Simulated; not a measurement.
## Li3Sb under changes of volume

One of the cells (17.522 Å³/atom); the others are scaled copies at fixed shape and fractional positions:

```
Sb Li
1.0
     0.00000    3.27246    3.27246
     3.27246    0.00000    3.27246
     3.27246    3.27246    0.00000
Sb Li
1 3
Direct
  0.00000 0.00000 0.00000
  0.25000 0.25000 0.25000
  0.75000 0.75000 0.75000
  0.50000 0.50000 0.50000
```

The cell comes from a database or a generator and needn't be the stable form of this composition.

```yaml
Program: an electronic-structure code
Functional: LDA
Potentials_or_basis: built-in PAW
Cutoff: "420 eV (not typed: the program's choice for these potentials)"
k_mesh: 7 × 7 × 7
Occupations: fermi-dirac, width 0.05 eV
Spin: no spin polarisation
```

```csv
volume (Å³/atom),energy over the lowest point (meV/atom),pressure (GPa),gap on the mesh (eV)
16.471,0.00,-0.5,0.86
16.822,1.92,-1.2,0.85
17.172,?,?,?
17.522,10.02,-2.4,0.83
17.873,15.93,-3.0,0.82
18.223,22.91,-3.4,0.81
18.574,30.85,-3.8,0.80
```

Task: What does the run at 17.172 Å³/atom give?

Result: Energy over the lowest point 5.31 meV/atom; pressure -1.9 GPa; gap on the mesh 0.84 eV.

Worked out: A Birch-Murnaghan fit of order 3 (a polynomial in V^(-2/3)) to the other rows has its minimum at 16.24 Å³/atom, just outside them, with B0 = V·E''(V) = 37 GPa and B' = 4.0. It gives 5.31 meV/atom at 17.172 Å³/atom, against the run's 5.31, and -dE/dV = -1.9 GPa, against -1.9. A straight line through the other rows of the gap, of slope -0.499 eV per unit of ln V, gives 0.84 eV, against the run's 0.84.

Energies are extrapolated to zero smearing.

Caveats: odd divisions of the mesh miss points on the zone boundary, where band edges often lie, so the gap on the mesh can be too wide; spin-orbit coupling is left out, which moves the levels of the heavy elements; the PAW data sets come from PBE, with cores solved anew for the run's functional, which leaves a small shift of forces and pressure.

A mesh can miss the band edges.

Time and hardware: 7 timed runs behind this (LDA single point; inputs of 4 atoms) needed 1 to 1.9 s of wall time each (median 1.4 s), on one thread of Intel Xeon at 2.3 GHz. Launch command: `dft run input.yaml --threads 1 --pin off --max-ram 3584MiB --backend cpu --events-out ev --progress --plain --runs-dir out`. The hosts were shared, so the times are rough. The program was a development build.
